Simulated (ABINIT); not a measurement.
# GaP (F-43m) in ABINIT: a series of runs, part 2 of 2

ABINIT 10.8.3 (patched build).

### 4 Band structure, PW91

File run.abi:

```
# Datasets: ground state, then fixed potential
ndtset 2

# Pseudopotentials
pp_dirpath "./"
pseudos "Ga.GGA_PBE-JTH.xml, P.GGA_PBE-JTH.xml"

# Structure
acell 3*1.0
rprim
     0.0000000000     5.1499761211     5.1499761211
     5.1499761211     0.0000000000     5.1499761211
     5.1499761211     5.1499761211     0.0000000000
ntypat 2
znucl 31 15
natom 2
typat 1 2
xcart
     0.0000000000     0.0000000000     0.0000000000
     7.7249641817     7.7249641817     7.7249641817

# Plane-wave basis
ecut 20.0
pawecutdg 40.0

# Exchange and correlation
ixc -109134

# Bands and occupations
occopt 3
tsmear 0.05 eV

# SCF cycle
nstep 100

# Output
iomode 3
prtwf 0
prteig 0
prtebands 0
enunit 2
prtden1 1

# Dataset 1
kptopt1 1
ngkpt1 8 8 8
nshiftk1 1
shiftk1 0.0 0.0 0.0
nband1 13
tolvrs1 1.0e-9

# Dataset 2: bands along G-X-W-K-G-L-U-W-L-K
iscf2 -2
getden2 1
nband2 17
nbdbuf2 2
tolwfr2 1.0e-12
kptopt2 -9
ndivsm2 8
prteig2 1
kptbounds2
     0.0000000000     0.0000000000     0.0000000000
     0.5000000000     0.0000000000     0.5000000000
     0.5000000000     0.2500000000     0.7500000000
     0.3750000000     0.3750000000     0.7500000000
     0.0000000000     0.0000000000     0.0000000000
     0.5000000000     0.5000000000     0.5000000000
     0.6250000000     0.2500000000     0.6250000000
     0.5000000000     0.2500000000     0.7500000000
     0.5000000000     0.5000000000     0.5000000000
     0.3750000000     0.3750000000     0.7500000000
```

The run is started by

```sh
$ abinit run.abi > log 2>&1
```

Hardware: 1 thread of Arm Neoverse V2, shared host.

It converged, with:

- Free energy: -2336.8487 eV
- Pressure: 2.3 GPa
- Band gap on the k mesh: 1.64 eV, indirect (least direct gap 1.78 eV)
- Band gap along the path: 1.59 eV, indirect (least direct gap 1.78 eV)
- Valence electrons inside the program's atomic spheres: Ga 11.08; P 1.59

Levels at the corners of the path, in eV from the valence-band top:
```tsv
point	band 5	band 6	band 7	band 8	band 9	band 10	band 11	band 12	band 13	band 14
Γ	-14.51	-12.49	0.00	0.00	0.00	1.78	3.90	3.90	3.90	8.78
X	-14.49	-9.53	-6.76	-2.68	-2.68	1.66	1.82	10.57	10.57	11.15
W	-14.50	-9.44	-6.56	-3.57	-3.41	4.71	4.85	6.10	6.16	11.56
K	-14.50	-9.57	-6.55	-3.93	-2.25	2.19	4.80	8.24	8.25	9.28
Γ	-14.51	-12.49	0.00	0.00	0.00	1.78	3.90	3.90	3.90	8.78
L	-14.50	-10.43	-6.63	-1.12	-1.12	1.65	4.73	4.73	8.27	10.85
U	-14.50	-9.57	-6.55	-3.93	-2.25	2.19	4.80	8.24	8.25	9.28
W	-14.50	-9.44	-6.56	-3.57	-3.41	4.71	4.85	6.10	6.16	11.56
L	-14.50	-10.43	-6.63	-1.12	-1.12	1.65	4.73	4.73	8.27	10.85
K	-14.50	-9.57	-6.55	-3.93	-2.25	2.19	4.80	8.24	8.25	9.28
```

Caveat: the PAW data sets were made with another functional, which shifts forces and pressure a little.

### 5 Equation of state, LDA

File run.abi:

```
ndtset 7
getwfk -1
scalecart1 3*0.9795861087
scalecart2 3*0.9864848297
scalecart3 3*0.9932883884
scalecart4 3*1.0000000000
scalecart5 3*1.0066227096
scalecart6 3*1.0131594038
scalecart7 3*1.0196128224

pp_dirpath "./"
pseudos "Ga.hgh, P.hgh"

acell 3.8540855109 3.8540855109 3.8540855109 Angstrom
rprim
     0.0000000000     0.7071067812     0.7071067812
     0.7071067812     0.0000000000     0.7071067812
     0.7071067812     0.7071067812     0.0000000000
ntypat 2
znucl 31 15
natom 2
typat 1 2
xred
     0.0000000000     0.0000000000     0.0000000000
     0.7500000000     0.7500000000     0.7500000000

ecut 24.0

kptopt 1
ngkpt 8 8 8
nshiftk 1
shiftk 0.0 0.0 0.0

ixc 7

nband 8
occopt 3
tsmear 0.05 eV

nstep 100
tolvrs 1.0e-10

iomode 3
prtwf 1
prtden 0
prteig 0
prtebands 0
```

Potentials or basis: HGH LDA.

The run is started by

```sh
$ abinit run.abi > log 2>&1
```

run.abo:

```text
.Version 10.8.3 of ABINIT
 DATASET    1 : space group F-4 3 m (#216); Bravais cF (face-center cubic)
================================================================================
 Values of the parameters that define the memory need for DATASET  1.
     intxc =       0    ionmov =       0      iscf =       7    lmnmax =       6
     lnmax =       6     mgfft =      32  mpssoang =       3    mqgrid =    3001
     natom =       2  nloc_mem =       1    nspden =       1   nspinor =       1
    nsppol =       1      nsym =      24    n1xccc =       0    ntypat =       2
    occopt =       3   xclevel =       1
       mpw =        1456          nfft =       32768          nkpt =          29
================================================================================
================================================================================
[... 61 lines left out ...]
 DATASET    7 : space group F-4 3 m (#216); Bravais cF (face-center cubic)
================================================================================
[... 1220 lines left out ...]
                      -0.0000000000E+00 -0.0000000000E+00 -0.0000000000E+00
            fcart5    -0.0000000000E+00 -0.0000000000E+00 -0.0000000000E+00
                      -0.0000000000E+00 -0.0000000000E+00 -0.0000000000E+00
[... 38 lines left out ...]
                       0.0000000000E+00  0.0000000000E+00  0.0000000000E+00
           xangst1     0.0000000000E+00  0.0000000000E+00  0.0000000000E+00
                       4.0044255642E+00  4.0044255642E+00  4.0044255642E+00
           xangst2     0.0000000000E+00  0.0000000000E+00  0.0000000000E+00
                       4.0326266733E+00  4.0326266733E+00  4.0326266733E+00
           xangst3     0.0000000000E+00  0.0000000000E+00  0.0000000000E+00
                       4.0604387709E+00  4.0604387709E+00  4.0604387709E+00
           xangst4     0.0000000000E+00  0.0000000000E+00  0.0000000000E+00
                       4.0878750001E+00  4.0878750001E+00  4.0878750001E+00
           xangst5     0.0000000000E+00  0.0000000000E+00  0.0000000000E+00
                       4.1149478091E+00  4.1149478091E+00  4.1149478091E+00
           xangst6     0.0000000000E+00  0.0000000000E+00  0.0000000000E+00
                       4.1416689979E+00  4.1416689979E+00  4.1416689979E+00
           xangst7     0.0000000000E+00  0.0000000000E+00  0.0000000000E+00
                       4.1680497665E+00  4.1680497665E+00  4.1680497665E+00
             xred      0.0000000000E+00  0.0000000000E+00  0.0000000000E+00
                       7.5000000000E-01  7.5000000000E-01  7.5000000000E-01
 Calculation completed.
```

Hardware: 1 thread of Arm Neoverse V2, shared host.

What came out:

* Equilibrium volume: 18.83 Å³/atom (rough: see the caveat)
* Bulk modulus: 93 GPa (rough)

Energy against volume, from the lowest point:
```csv
volume (Å³/atom),energy (meV/atom)
19.026,0.00
19.431,4.72
19.836,13.69
20.240,26.43
20.645,42.51
21.050,61.59
21.455,83.28
```

Caveat: pressures at fixed basis lie under the slope of the energies; the minimum lies near or beyond the end of the volumes run; HGH potentials are hard and often keep d shells in the core, so these values are rough.

### 6 Summary

| level | potentials or basis | cutoff (eV) | fine-grid cutoff | gap on the mesh (eV) | pressure (GPa) |
| --- | --- | --- | --- | --- | --- |
| WC | PseudoDojo NC SR PBEsol v0.4.1 standard | 1088 | - | 1.51 | -0.4 |
| OLYP | JTH PAW PBE v2.0 | 544 | 1088.46 eV | 1.92 | 3.6 |
| PW91 | JTH PAW PBE v2.0 | 544 | 1088.46 eV | 1.64 | 2.3 |

Alike in all rows: task band structure; no spin polarisation; cell as given; k mesh 8 × 8 × 8; smearing fermi-dirac 0.05 eV.

Caveats: the PAW data sets were made with another functional, which shifts forces and pressure a little (some runs); the potentials were made for another functional, which shifts forces and pressure (some runs).

Absolute energies hang on the potentials; compare differences alone.

### 7 How close it comes

Step 2. Measured gap of GaP: 2.34 eV (indirect; 10 K; quoted in “Stacking defects in GaP nanowires: Electronic structure and optical properties”, 2018, arxiv:1810.01194). This calculation gives 1.46 eV (-0.88 eV). Spin-orbit coupling on Ga is left out. The value is that of WC, without temperature or zero-point motion. Semilocal functionals fall short of measured gaps as a rule.

Step 3. Against the measured gap of GaP, 2.34 eV (indirect; 10 K; quoted in “Stacking defects in GaP nanowires: Electronic structure and optical properties”, 2018, arxiv:1810.01194), the calculated 1.89 eV is off by -0.45 eV. Spin-orbit coupling on Ga is left out. The value is that of OLYP, without temperature or zero-point motion.

Step 4. Against the measured gap of GaP, 2.34 eV (indirect; 10 K; quoted in “Stacking defects in GaP nanowires: Electronic structure and optical properties”, 2018, arxiv:1810.01194), the calculated 1.59 eV is off by -0.75 eV. Spin-orbit coupling on Ga is left out. The value is that of PW91, without temperature or zero-point motion. Semilocal functionals fall short of measured gaps as a rule.
